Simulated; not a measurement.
input.yaml

```yaml
crystal:
  lattice:
    - [3.1949994955, 0.0, 0.0]
    - [-1.5974997478, 2.7669507282, 0.0]
    - [0.0, 0.0, 5.303]
  atoms:
    - { symbol: Li, position: [0.6666666667, 0.3333333333, 0.391] }
    - { symbol: Li, position: [0.3333333333, 0.6666666667, 0.609] }
    - { symbol: Mn, position: [0.0, 0.0, 0.0], spin: 4.62 }
    - { symbol: O, position: [0.3333333333, 0.6666666667, 0.249], spin: 0.15 }
    - { symbol: O, position: [0.6666666667, 0.3333333333, 0.751], spin: 0.15 }
basis:
  ecutwfc: 420
kpoints:
  mp_grid: { grid: [6, 6, 4] }
hamiltonian:
  xc: pbe
scf:
  occupations: { method: gaussian, width: 0.1 }
output:
  forces: true
  stress: true
  eigenvalues: true
  populations: true
magnetization:
  spin_polarized: true
relax:
  adjacent_minimum: "off"
  f_tol: 0.05
  max_steps: 80
  cell: { stress_tol: 0.5 }
```

Run as
```bash
dft run input.yaml --threads 1 --pin off --max-ram 2560MiB --backend cpu --events-out ev --progress --plain --runs-dir out
```

The calculation used DFT PBE, scalar-relativistic, plane waves, PAW.

Abridged output (final results; tables in files aren't shown):

```
SCF 6 converged in 6 iterations: F = -5446.090817 eV  dr2 = 1.42e-10
SCF converged after 6 iterations
Magnetization: 5.0000 μB (19.0000 up, 14.0000 down)
Absolute magnetization: 5.0008 μB (∫|ρ↑−ρ↓|, with the PAW one-centre terms)
Spin contamination: 0.0045 ħ² per cell (⟨S²⟩ above its minimum at these occupations)
Per-site moments (μB) at R_I (Å): [(0.00594421, 0.80682907), (0.00594421, 0.80682907), (4.18492183, 0.93405520), (0.14000764, 0.80682907), (0.14000764, 0.80682907)]
Free energy (F): -5446.090817 eV
Harris-Foulkes:  -5446.090817 eV  (|F-HF|=8.19e-12)
Internal energy: -5446.090817 eV  (E = F + TS)
E sigma→0 (E₀):  -5446.090817 eV
Fermi energy:    9.108386 eV
--- Per-component energies (eV) ---
  E_band       = -465.529743
  E_kinetic    = 696.309763
  E_local      = -3325.123133  (includes V_loc(G=0)·N_el)
  E_nonlocal   = 285.133218
  E_hartree    = 1323.278650
  E_xc         = -281.905673
  E_vxc        = -360.309989  (∫ρ·V_xc dr)
  E_paw        = -1666.654504  (= ΣΔE_a)
  E_vpaw       = -408.102437  (= ΣTr[D̂ρ^β])
  E_aug_tail   = 0.004943  (compensation charges beyond the density's cutoff)
  E_ewald      = -2477.134081
  E_smearing   =  0.000000  (= −TS)
--- Forces (eV/Å), atoms counted from 1 ---
  atom   1  Li     0.00000000     0.00000000    -0.00790102
  atom   2  Li     0.00000000     0.00000000     0.00790102
  atom   3  Mn     0.00000000     0.00000000     0.00000000
  atom   4  O      0.00000000     0.00000000    -0.00120849
  atom   5  O      0.00000000     0.00000000     0.00120849
--- Stress (GPa, compression-positive) ---
        0.033907       0.000000       0.000000
        0.000000       0.033907       0.000000
        0.000000       0.000000       0.091078
  P = ⅓ Tr σ = 0.0530 GPa (0.530 kbar)
--- Band table (eV; the first three rows and the last of 48) ---
  k-point 0 ↑: bands = ["-72.3397", "-41.1192", "-41.0902", "-41.0902", "-36.5024", "-36.3446", "-9.9641", "-9.3848", "2.1798", "4.2114", "4.2114", "5.9621", "5.9621", "5.9808", "6.4707", "6.4707", "6.6826", "8.2895", "8.2895", "10.0671", "14.0561", "15.8858", "19.7266", "19.7266"]
  k-point 1 ↑: bands = ["-72.3397", "-41.1192", "-41.0902", "-41.0902", "-36.5018", "-36.3451", "-9.9265", "-9.4358", "2.5184", "4.2531", "4.2531", "5.2575", "5.8603", "5.8603", "6.4660", "6.4660", "6.7944", "8.3718", "8.3718", "10.6891", "13.4818", "15.8306", "19.6234", "19.6234"]
  k-point 2 ↑: bands = ["-72.3397", "-41.1192", "-41.0902", "-41.0902", "-36.5013", "-36.3456", "-9.8795", "-9.4961", "3.0602", "4.2991", "4.2991", "4.4459", "5.7588", "5.7588", "6.4612", "6.4612", "6.8463", "8.4501", "8.4501", "11.5132", "12.7147", "15.7043", "19.5314", "19.5314"]
  k-point 23 ↓: bands = ["-67.4477", "-36.4114", "-36.4114", "-36.3208", "-36.3208", "-36.3162", "-9.0966", "-9.0966", "3.8628", "3.9001", "4.0386", "4.0386", "5.1697", "5.1697", "10.8785", "10.8785", "11.0837", "12.1288", "12.1288", "14.6099", "16.1734", "16.1734", "17.6298", "20.0109"]
--- Relaxed structure (5 steps of the walk, 5 accepted, 1 SCFs on fresh bases) ---
  F+E_penalty+E_count = -5446.09081692 eV   max|allowed force component| = 7.901e-3 eV/Å   (the final SCF, on the basis selected at the relaxed cell)
  cell:  # Å, volume = 47.0607 Å³
    - [3.20317661, 0.0, 0.0]
    - [-1.60158830, 2.77403232, 0.0]
    - [0.0, 0.0, 5.29621584]
  atoms:
    - { symbol: Li, position: [0.66666666, 0.33333333, 0.36696350] }
    - { symbol: Li, position: [0.33333333, 0.66666666, 0.63303649] }
    - { symbol: Mn, position: [0.0, 0.0, 0.0] }
    - { symbol: O, position: [0.33333333, 0.66666666, 0.24671042] }
    - { symbol: O, position: [0.66666666, 0.33333333, 0.75328957] }
--- Löwdin populations: 5 sites ---
  site symbol q [e]    m [muB]
     0     Li      2.2880     0.0089
     1     Li      2.2880     0.0089
     2     Mn     13.8348     4.6053
     3      O      7.1556     0.1787
     4      O      7.1556     0.1787
  spilling = 0.008421 (of n_electrons = 33.000000)
```

The relaxation met its thresholds.

It took 63 s on 1 thread of Intel(R) Xeon(R) Processor @ 2.50GHz (Skylake/Cascade Lake) (shared host), peak memory 0.39 GiB.

The k mesh is coarse. The cell holds one magnetic atom, so it can only be ferromagnetic; an antiferromagnetic order may lie lower.